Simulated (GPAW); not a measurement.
Runs of GPAW 26.7.0 on Ni3Pt. Symmetry: Pm-3m, No. 221, cubic system. The conventional cell has a = 3.625 Å, b = 3.625 Å, c = 3.625 Å, α = 90.00°, β = 90.00°, γ = 90.00°. Around Pt (site symmetry m-3m) lie 12 Ni at 2.56 Å. Ni (site symmetry 4/mmm) has 4 Pt at 2.56 Å and 8 Ni at 2.56 Å as nearest neighbours. The cell comes from a database or a generator and needn't be the stable form of this composition.

```csv
level,U,pressure (GPa),moment (μB)
PBEsol,-,-2.5,(b)
PBEsol+U,Ni d U = 6 eV,(a),2.98
PBEsol+U,Ni d U = 2 eV,-2.8,2.89
PBEsol+U,Ni d U = 8 eV,14.6,3.04
PBEsol+U,Ni d U = 4 eV,3.2,2.94
```

Alike in all rows: task band structure; potentials or basis PAW data sets generated in the run's folder for this functional, pw; spin collinear, ferromagnetic start; cell as given; k mesh 6 × 6 × 6; cutoff (eV) 600; smearing fermi-dirac 0.05 eV.

Question: Fill in the values left out.

Answer: (a) 10.9; (b) 2.52.

Caveats: the stock nickel data set gives pressures a few GPa off other programs; the U is typed as a test and isn't derived for this compound (some runs).

Not every run made on this cell is shown here.

Wall time of the runs with 4 atoms in the input: PBEsol band structure, 2.3 min; PBEsol+U band structure (4 runs), 2.5 to 3.3 min each. They ran on one thread of AMD EPYC 9R45 (Zen 5). Each time covers all that its run computed. The hosts were shared with other jobs.
